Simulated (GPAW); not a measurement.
The system is TaS2.

```
Ta S
1.0
     3.33852    0.00000    0.00000
    -1.66926    2.89124    0.00000
     0.00000    0.00000   12.55107
Ta S
2 4
Direct
  0.00000 0.00000 0.75000
  0.00000 0.00000 0.25000
  0.33333 0.66667 0.37347
  0.66667 0.33333 0.87347
  0.66667 0.33333 0.62653
  0.33333 0.66667 0.12653
```

The cell is a database's computed one.

```yaml
Program: GPAW 26.7.0
Task: relaxation of cell and atoms
Functional: PBE
Dispersion: D4
Potentials_or_basis: GPAW PAW data sets (gpaw-data 1.2.1)
Cutoff: 600 eV
Basis: pw
k_mesh: 6 × 6 × 2
Occupations: fermi-dirac, width 0.05 eV
Spin: no spin polarisation
```

At the start: pressure -0.7 GPa; volume 20.19 Å³/atom.

Task: How do energy, volume and symmetry change on relaxing?

Result: Over 13 steps the energy falls by 10.3 meV/atom and the volume is 18.89 Å³/atom (-6.4 %); space group P6_3/mmc (No. 194, to 0.05 Å).

Step by step:
| step | energy change (eV) | largest force (eV/Å) | pressure (GPa) | volume (Å³) |
| --- | --- | --- | --- | --- |
| 1 | 0.0000 | 0.3021 | -0.71 | 121.15 |
| 2 | -0.0063 | 0.2241 | -0.99 | 121.07 |
| 3 | -0.0202 | 0.0466 | -1.81 | 120.54 |
| 4 | -0.0232 | 0.0738 | -1.74 | 120.22 |
| 5 | -0.0334 | 0.0807 | -0.84 | 118.53 |
| 6 | -0.0355 | 0.0162 | -0.26 | 117.94 |
| 7 | -0.0363 | 0.0427 | 0.09 | 117.69 |
| 8 | -0.0372 | 0.0847 | 0.30 | 117.49 |
| 9 | -0.0400 | 0.1598 | 0.66 | 116.92 |
| 10 | -0.0454 | 0.2328 | 1.04 | 115.78 |
| 11 | -0.0532 | 0.2413 | 1.15 | 114.14 |
| 12 | -0.0589 | 0.1434 | 0.69 | 113.32 |
| 13 | -0.0615 | 0.0243 | 0.09 | 113.35 |

Final structure:
```cif
data_structure
_symmetry_space_group_name_H-M 'P 1'
_symmetry_Int_Tables_number 1
_cell_length_a 3.3092
_cell_length_b 3.3092
_cell_length_c 11.9529
_cell_angle_alpha 90.000
_cell_angle_beta 90.000
_cell_angle_gamma 120.000
_cell_volume 113.35
loop_
_atom_site_label
_atom_site_type_symbol
_atom_site_fract_x
_atom_site_fract_y
_atom_site_fract_z
_atom_site_occupancy
Ta1 Ta 0.00000 0.00000 0.75000 1
Ta2 Ta 0.00000 0.00000 0.25000 1
S1 S 0.33333 0.66667 0.38133 1
S2 S 0.66667 0.33333 0.88134 1
S3 S 0.66667 0.33333 0.61867 1
S4 S 0.33333 0.66667 0.11866 1
```

Caveat: the k mesh is coarse (spacing up to 0.36 Å⁻¹), so the values aren't converged; the real-space grid changes only in steps as the cell moves.

Cost: the PBE+D4 cell relaxation behind this (6 atoms in its input) took 14 min on one thread of Arm Neoverse V2. The host was shared with other jobs, which can slow a run.
